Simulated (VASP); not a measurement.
Crystal: SnPd.

```
Sn Pd
1.0
     6.13000    0.00000    0.00000
     0.00000    3.87000    0.00000
     0.00000    0.00000    6.32000
Sn Pd
4 4
Cartesian
  5.0143 2.9025 3.7288
  1.1157 0.9675 2.5912
  4.1807 0.9675 0.5688
  1.9493 2.9025 5.7512
  6.0871 2.9025 1.1502
  0.0429 0.9675 5.1698
  3.1079 0.9675 4.3102
  3.0221 2.9025 2.0098
```

```yaml
Program: VASP 6.6.1
Task: relaxation of cell and atoms
Functional: LDA
Potentials_or_basis: VASP PAW LDA potentials, release 64 (Sn_d, Pd)
Cutoff: 600 eV
k_mesh: 6 × 10 × 6
Occupations: methfessel-paxton, width 0.1 eV
Spin: no spin polarisation
```

At the start: pressure -1.8 GPa; volume 18.74 Å³/atom.

Q: How do energy, volume and symmetry change on relaxing?

A: Over 16 steps the energy falls by 7.5 meV/atom and the volume is 18.53 Å³/atom (-1.1 %); space group Pnma (No. 62, to 0.05 Å).

Step by step:
```tsv
step	energy change (eV)	largest force (eV/Å)	pressure (GPa)	volume (Å³)
1	0.0000	0.3393	-1.77	149.93
2	-0.0155	0.1899	2.48	145.49
3	-0.0249	0.2366	0.78	147.15
4	-0.0441	0.1294	0.42	147.56
5	-0.0510	0.1299	0.10	147.99
6	-0.0558	0.0702	-0.20	148.34
7	-0.0575	0.0435	-0.52	148.71
8	-0.0587	0.0455	0.28	147.89
9	-0.0590	0.0446	0.03	148.13
10	-0.0595	0.0315	0.05	148.14
11	-0.0598	0.0255	0.06	148.14
12	-0.0597	0.0378	0.09	148.14
13	-0.0598	0.0276	0.07	148.14
14	-0.0600	0.0134	-0.09	148.33
15	-0.0600	0.0125	-0.10	148.33
16	-0.0601	0.0018	-0.01	148.23
```

Final structure:
```
CELL_PARAMETERS angstrom
6.08002 0.00000 0.00000
0.00000 3.88897 0.00000
0.00000 0.00000 6.26888
ATOMIC_POSITIONS crystal
Sn 0.81041 0.75000 0.59474
Sn 0.18959 0.25000 0.40526
Sn 0.68959 0.25000 0.09474
Sn 0.31041 0.75000 0.90526
Pd 0.98838 0.75000 0.18659
Pd 0.01162 0.25000 0.81341
Pd 0.51162 0.25000 0.68659
Pd 0.48838 0.75000 0.31341
```

Cost: the LDA cell relaxation behind this (8 atoms in its input) needed 24 min (wall time) on 4 MPI ranks of Intel Xeon Platinum 8488C (Sapphire Rapids). The command was `mpirun -np 4 vasp_std > vasp.out`. The host was shared with other jobs, which can slow a run.
